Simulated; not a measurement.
# H: all-electron results

```
H
1.0
    -1.69153    1.69153    2.05847
     1.69153   -1.69153    2.05847
     1.69153    1.69153   -2.05847
H
2
Cartesian
  0.0000 0.0000 3.7459
  0.0000 0.0000 0.3711
```

Atom numbers follow the list: H1, H2.

The cell is the one relaxed in the Materials Project (mp-632291), not relaxed further here; entries there can be hypothetical.

Methods: DFT, r2SCAN, all-electron LAPW, scalar-relativistic; DFT, r2SCAN, all-electron PAW with datasets made for the crystal, scalar-relativistic.

For LAPW: a Γ-centred 12×12×12 k mesh, Fermi–Dirac smearing of 0.01 eV, basis error target 0.5 meV/atom, no spin polarisation. The crystal-made all-electron datasets (AE datasets) take a cutoff of 1080 eV at this cell. The runs share mesh, smearing and spin set-up. Values come from LAPW unless marked.

- Smallest direct gap on the path: 10.47 eV
- Volume per atom: 11.78 Å³

Largest force: what does the calculation give?

0.0005 Ry/bohr on H1.

Give the computed value. Pressure at this cell.

1.9 kbar.

Field gradients Vzz (crystal-made datasets): what does the calculation give?

H1 3.20 (η = 0.00) in 10²¹ V/m².

Band gap: what does the calculation give?

9.65 eV, indirect from M (0.5, 0.5, -0.5) to N (0, 0.5, 0).

Of two timed runs behind this (inputs of 2 atoms), the shorter took 16 s of wall time and the longer 36 s, on one thread (processor not recorded). The program was a development build.
